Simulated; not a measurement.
A run on CoO that went wrong

The input below was meant for crystalline CoO, with PBE, plane waves and PAW.

```yaml
crystal:
  lattice:
    - [1.6022198417, 0.9250420569, 5.1329417806]
    - [-1.6022198417, 0.9250420569, 5.1329417806]
    - [0.0, -1.8500841138, 5.1329417806]
  atoms:
    - { symbol: Co, position: [0.8755255, 0.8755255, 0.8755255], spin: -2.27 }
    - { symbol: Co, position: [0.49949059, 0.49949059, 0.49949059], spin: 2.27 }
    - { symbol: O, position: [0.37549553, 0.37549553, 0.37549553], spin: -0.16 }
    - { symbol: O, position: [0.99948773, 0.99948773, 0.99948773], spin: 0.16 }
basis:
  ecutwfc: 420
kpoints:
  mp_grid: { grid: [12, 12, 12] }
hamiltonian:
  xc: pbe
scf:
  occupations: { method: gaussian, width: 0.1 }
  max_iter: 64
output:
  forces: true
  stress: true
  eigenvalues: true
  populations: true
magnetization:
  spin_polarized: true
```

Command:

```bash
dft run input.yaml --threads 1 --pin off --max-ram 2560MiB --backend cpu --events-out ev --progress --plain --runs-dir out
```

The program printed (HF is the Harris–Foulkes energy, dr2 the density residual in eV):

```text
k-points: 189 of 1728 (time reversal used)
Initial density: superposition of atomic densities
Starting moments: Σ|m| = 4.86 μB on 4 of 4 sites
Starting magnetic order: compensated ferrimagnet; no operation exchanges its spin sublattices
SCF iter   1: HF=-11381.482254 eV  Δρ=2.88e-1 (↑2.88e-1 ↓2.88e-1) dr2=1.63e2  dr2_m=1.42e1  M=-0.001 μB ∫|m|=0.879 μB
spin=Collinear: Kerker preconditioning applied to the charge; magnetization (m = ρ↑ − ρ↓) channel mixes plain (no charge-response kernel on spin).
SCF iter   2: HF=-11384.759266 eV  Δρ=1.67e-1 (↑1.67e-1 ↓1.67e-1) dr2=6.08e1  dr2_m=7.84e0  M=0.001 μB ∫|m|=0.756 μB
SCF iter   3: HF=-11378.451371 eV  Δρ=7.74e-2 (↑7.74e-2 ↓7.59e-2) dr2=1.84e1  dr2_m=1.13e0  M=0.022 μB ∫|m|=0.280 μB
SCF iter   4: HF=-11374.757106 eV  Δρ=9.04e-2 (↑4.41e-2 ↓9.04e-2) dr2=3.42e0  dr2_m=6.78e-1  M=0.718 μB ∫|m|=0.774 μB
   ...
SCF iter  17: HF=-11377.462941 eV  Δρ=9.01e-6 (↑9.01e-6 ↓4.61e-6) dr2=4.40e-8  dr2_m=7.46e-9  M=1.137 μB ∫|m|=1.664 μB
SCF iter  18: F=-11377.462941 eV  HF=-11377.462941 eV  Δρ=4.66e-6 (↑4.38e-6 ↓4.66e-6) dr2=3.45e-8  dr2_m=2.09e-10  M=1.137 μB ∫|m|=1.664 μB
SCF iter  19: F=-11377.462941 eV  HF=-11377.462941 eV  Δρ=2.72e-6 (↑1.76e-6 ↓2.72e-6) dr2=7.05e-9  dr2_m=1.23e-10  M=1.137 μB ∫|m|=1.664 μB
SCF 1 converged in 19 iterations: F = -11377.462941 eV  dr2 = 7.05e-9
WARN: the starting moments were not kept: 2 of 4 ended reversed and 2 kept their direction, counting a site from 0.1 of the cell's largest site moment. The largest reversed, site 0 (counted from 0, in the order of the report's site_moments_mub), started with -2.27 μB and closes at +6.6e-1 μB in its sphere …
SCF converged after 19 iterations
an eigenvalue changed by more than its tolerance at an iteration that met the thresholds in force, so the SCF went on 1 time: the last check found none over its tolerance
Magnetization: 1.1366 μB (23.5683 up, 22.4317 down)
Absolute magnetization: 1.6652 μB (∫|ρ↑−ρ↓|, with the PAW one-centre terms)
Per-site moments (μB) at R_I (Å): [(0.6618, 0.7874), (0.6623, 0.7876), (-0.1061, 0.7876), (-0.1062, 0.7874)]
Free energy (F): -11377.462941 eV
E sigma→0 (E₀):  -11377.453135 eV
Entropy (-TS):   -0.019613 eV (-4.903 meV/atom)
Fermi energy:    10.125901 eV
--- Forces (eV/Å), atoms counted from 1 ---
  atom   1  Co     0.00000000     0.00000000     6.72645232
  atom   2  Co     0.00000000     0.00000000    -6.72811188
  atom   3  O      0.00000000     0.00000000     2.87411962
  atom   4  O     -0.00000000    -0.00000000    -2.87258892
--- Stress (GPa, compression-positive) ---
       36.285487       0.000000       0.000000
        0.000000      36.285487       0.000000
       -0.000000       0.000000     -18.344733
  P = ⅓ Tr σ = 18.0754 GPa (180.754 kbar)
```

Problem. What is the cause?
A. A charge on a gapped cell under fixed occupations
B. Two atoms' positions swapped
C. A key that the program doesn't know
D. Lattice vectors in bohr read as angstrom
E. A functional's name that the program doesn't know

Solution. B. Two unlike atoms sit on each other's sites. The cure is the atoms on their own sites.

The change to the input (which also takes the smearing and iteration limit of the reference run):

```diff
 crystal:
   atoms:
-    - { symbol: Co, position: [0.8755255, 0.8755255, 0.8755255], spin: -2.27 }
+    - { symbol: Co, position: [0.99948773, 0.99948773, 0.99948773], spin: -2.27 }
-    - { symbol: O, position: [0.99948773, 0.99948773, 0.99948773], spin: 0.16 }
+    - { symbol: O, position: [0.8755255, 0.8755255, 0.8755255], spin: 0.16 }
 scf:
-  occupations: { method: gaussian, width: 0.1 }
-  max_iter: 64
+  occupations: { method: gaussian, width: 0.01 }
```

Result of the mended run: a pressure of -0.89 GPa, a largest force of 0.140 eV/Å, a gap on the mesh of 0.06 eV, site moments (μB) Co -2.07, Co +2.07, O -0.14, O +0.14. The faulty run's energy lay 1.90 eV per atom higher. The faulty run also carried warnings: seeded moment not kept.

Time of the mended run: 52 s on 1 thread of Intel(R) Xeon(R) Platinum 8488C (Sapphire Rapids) (shared host), peak memory 0.73 GiB.

This zinc-blende form isn't the usual stable structure of the compound.